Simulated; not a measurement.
Runs of the program on HgS. Symmetry: F-43m, No. 216, cubic system. The conventional cell has a = 5.852 Å, b = 5.852 Å, c = 5.852 Å, α = 90.00°, β = 90.00°, γ = 90.00°. Hg (site symmetry -43m) has 4 S at 2.53 Å as nearest neighbours. S (site symmetry -43m) is surrounded by 4 Hg at 2.53 Å. Measurements of this composition are mostly on another form, of space group No. 152.

```tsv
task	level	cell	k mesh	cutoff (eV)	smearing	basis error allowed	mesh quality	gap on the mesh (eV)	pressure (GPa)	relaxed volume (Å³/atom)
single point	PBE	as given	8 × 8 × 8	249	gaussian 0.024 eV	0.001 eV/atom	not flagged	none	4.3	-
single point	PBE	as given	8 × 8 × 8	249	gaussian 0.025 eV	0.001 eV/atom	not flagged	none	4.3	-
single point	PBE	as given	8 × 8 × 8	249	gaussian 0.015 eV	0.001 eV/atom	not flagged	none	4.3	-
single point	PBE	atoms moved at random, drawn with an rms of 0.05 Å	8 × 8 × 8	257	fermi-dirac 0.05 eV	0.001 eV/atom	not flagged	none	4.4	-
relaxation of cell and atoms	BLYP	relaxed	8 × 8 × 8	-	fermi-dirac 0.05 eV	0.001 eV/atom	not flagged	-	0.0	28.91
relaxation of cell and atoms	BLYP+D3(BJ)	relaxed	8 × 8 × 8	-	fermi-dirac 0.05 eV	0.001 eV/atom	not flagged	-	0.0	26.38
single point	PBE	as given	4 × 4 × 4	229	fermi-dirac 0.03 eV	0.002 eV/atom	coarse	none	(a)	-
```

Alike in all rows: potentials or basis all-electron LAPW, scalar-relativistic; no spin polarisation.

Fill in the values left out.

(a) 4.6.

Caveats: some runs use coarse meshes; the volume moved by over 15 % (some runs); the volume moved by +15 % from the deposited cell, more than functionals usually miss (some runs); the k mesh is thin for a metal, which can move the energy by tens of meV per atom (some runs).

A k mesh can miss the band edges, and the runs leave out spin-orbit coupling on Hg.

A gap of «none» marks a metal or a gap under the smearing width.

The runs don't all hold the same shells in valence.

Wall time of the runs with 2 atoms in the input: PBE single point (5 runs), 4.5 s to 2.1 min each; BLYP+D3(BJ) cell relaxation, 34 s; BLYP cell relaxation, 50 s. They ran on one thread of Arm Neoverse V1 or Arm Neoverse V2. Launch command: `dft run input.yaml --threads 1 --pin off --max-ram 3072MiB --backend cpu --events-out ev --progress --plain --runs-dir out`. The times give a sense of scale, and aren't a controlled comparison. The hosts were shared with other jobs. The program was a development build.
